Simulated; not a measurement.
**PbO2: the effect of functional**

PbO2:

```xyz
3
Lattice="0.0000 2.7375 2.7375 2.7375 0.0000 2.7375 2.7375 2.7375 0.0000" Properties=species:S:1:pos:R:3 pbc="T T T"
Pb    0.0000    0.0000    0.0000
O     4.1063    4.1063    4.1063
O     1.3688    1.3688    1.3688
```

The cell comes from a database or a generator and needn't be the stable form of this composition.

The cell isn't the ideal one: volume scaled by 1.04.

Alike in all runs:

```yaml
Program: an electronic-structure code
Task: single point
Potentials_or_basis: all-electron LAPW, scalar-relativistic
Basis_error_allowed: 0.002 eV/atom
k_mesh: 9 × 9 × 9
Occupations: fermi-dirac, width 0.05 eV
Spin: no spin polarisation
```

**Question.** One run gave: pressure -14.2 GPa. Which functional did it use?
A. r2SCAN
B. LDA
C. PBEsol

**Answer.** B.

| functional | cutoff | pressure (GPa) |
| --- | --- | --- |
| LDA | 282 eV (chosen from the basis error) | -14.2 |
| PBEsol | 282 eV (chosen from the basis error) | -10.1 |
| r2SCAN | 283 eV (chosen from the basis error) | -11.2 |

Wall time of the runs with 3 atoms in the input: PBEsol single point, 6.5 s; LDA single point, 6.7 s; r2SCAN single point, 8.5 s. They ran on 2 threads of Intel Xeon Platinum 8259CL (Skylake/Cascade Lake). This isn't a like-for-like benchmark. The hosts were shared with other jobs. The program was a development build.
